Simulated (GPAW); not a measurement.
Write an ASE script for GPAW 26.7.0 that does the following.

```
Task                : equation of state
Functional          : RPBE
Dispersion          : D3
Potentials or basis : the program's PAW data sets (release 1.2.1) made for this functional
Cutoff              : 800 eV
Basis               : pw
k mesh              : 5 × 5 × 5
Occupations         : fermi-dirac, width 0.05 eV
Spin                : no spin polarisation
Maxiter             : 150
Eos scales          : [0.94, 0.96, 0.98, 1.0, 1.02, 1.04, 1.06]
```

Cu2O (Cuprite):

```
Cu O
1.0
     4.26000    0.00000    0.00000
     0.00000    4.26000    0.00000
     0.00000    0.00000    4.26000
Cu O
4 2
Direct
  0.75000 0.25000 0.75000
  0.25000 0.75000 0.75000
  0.25000 0.25000 0.25000
  0.75000 0.75000 0.25000
  0.50000 0.50000 0.50000
  0.00000 0.00000 0.00000
```

The input as run:

run.py

```python
from ase.calculators.mixing import SumCalculator
from ase.eos import EquationOfState
from ase.io import Trajectory
from ase.spacegroup import crystal
from ase.units import GPa
from dftd3.ase import DFTD3
from gpaw import GPAW, PW

# Cu 4b
# O 2a
atoms = crystal(['Cu', 'O'],
                basis=[[0.75, 0.25, 0.75],
                       [0.5, 0.5, 0.5]],
                spacegroup=224, setting=1,  # Pn-3m
                cellpar=[4.26, 4.26, 4.26, 90.0, 90.0, 90.0],
                primitive_cell=True)

traj = Trajectory('eos.traj', 'w')
volumes, energies = [], []
for x in [0.94, 0.96, 0.98, 1.0, 1.02, 1.04, 1.06]:
    a = atoms.copy()
    a.set_cell(atoms.cell * x**(1 / 3), scale_atoms=True)
    calc = GPAW(mode=PW(800),
                xc='RPBE',
                kpts={'size': (5, 5, 5), 'gamma': True},
                occupations={'name': 'fermi-dirac', 'width': 0.05},
                nbands=51,
                convergence={'density': 1e-05, 'energy': 1e-05},
                maxiter=150,
                txt=f'eos-{x:.2f}.txt')
    a.calc = SumCalculator([calc, DFTD3(method='rpbe', damping='d3zero')])
    energies.append(a.get_potential_energy())
    volumes.append(a.get_volume())
    p = -a.get_stress()[:3].mean() / GPa
    calc.write(f'eos-{x:.2f}.gpw')
    traj.write(a)
    print(f'{x:.2f} {volumes[-1]:10.4f} A^3 {energies[-1]:14.6f} eV {p:9.3f} GPa', flush=True)

v0, e0, B = EquationOfState(volumes, energies, eos='birchmurnaghan').fit()
print(f'V0 = {v0:.4f} A^3, E0 = {e0:.6f} eV, B0 = {B / GPa:.2f} GPa')
```

Potentials or basis: the program's PAW data sets (release 1.2.1) made for this functional, pw.

Command:

```sh
$ OMP_NUM_THREADS=1 python run.py
```

It gave:

```yaml
Equilibrium_volume: "13.83 Å³/atom (rough: see the caveat)"
Bulk_modulus: 99 GPa (rough)
```

Caveat: with these Cu and Au data sets, volumes or pressures lay over 1.5 % or 2 GPa off other programs in two to four cells of ten; the minimum lies near or beyond the end of the volumes run; the run has no spin polarisation.

Wall time 3.1 min on 1 thread of Intel(R) Xeon(R) 6975P-C (Granite Rapids), with other jobs on the host, peak memory 0.34 GiB.
